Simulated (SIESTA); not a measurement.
## Pt3Rh4 in SIESTA: the effect of dispersion

Pt3Rh4, a slab with vacuum:

```
CELL_PARAMETERS angstrom
2.74052 0.00000 0.00000
-1.37026 2.37336 0.00000
0.00000 0.00000 28.42872
ATOMIC_POSITIONS crystal
Rh 0.33333 0.66667 0.26382
Pt 0.66667 0.33333 0.34255
Rh 0.00000 0.00000 0.42127
Pt 0.33333 0.66667 0.50000
Rh 0.66667 0.33333 0.57873
Pt 0.00000 0.00000 0.65745
Rh 0.33333 0.66667 0.73618
```

Alike in all runs:

- Program: SIESTA 5.4.2
- Task: single point
- Functional: PBE
- Potentials or basis: PseudoDojo 0.4 standard (PBE files)
- Basis: DZP (energy shift 0.003 Ry; two zetas on semicore shells)
- Grid cutoff: 800 Ry
- Energy shift: 0.003 Ry
- k mesh: 11 × 11 × 1
- Occupations: fermi-dirac, width 0.05 eV
- Spin: no spin polarisation

| dispersion | largest force (eV/Å) |
| --- | --- |
| none | 0.26 |
| D3 | 0.19 |
| D3(BJ) | ? |
| D4 | 0.16 |

Question: What does the run with dispersion D3(BJ) give?

Answer: Largest force 0.14 eV/Å.

Wall-clock times with 7 atoms in the input: PBE+D3 single point, 5.9 min; PBE+D3(BJ) single point, 6 min; PBE single point, 6.1 min; PBE+D4 single point, 6.6 min. They ran on one thread of Intel Xeon Platinum 8375C (Ice Lake). Each time covers all that its run computed. The hosts were shared with other jobs.
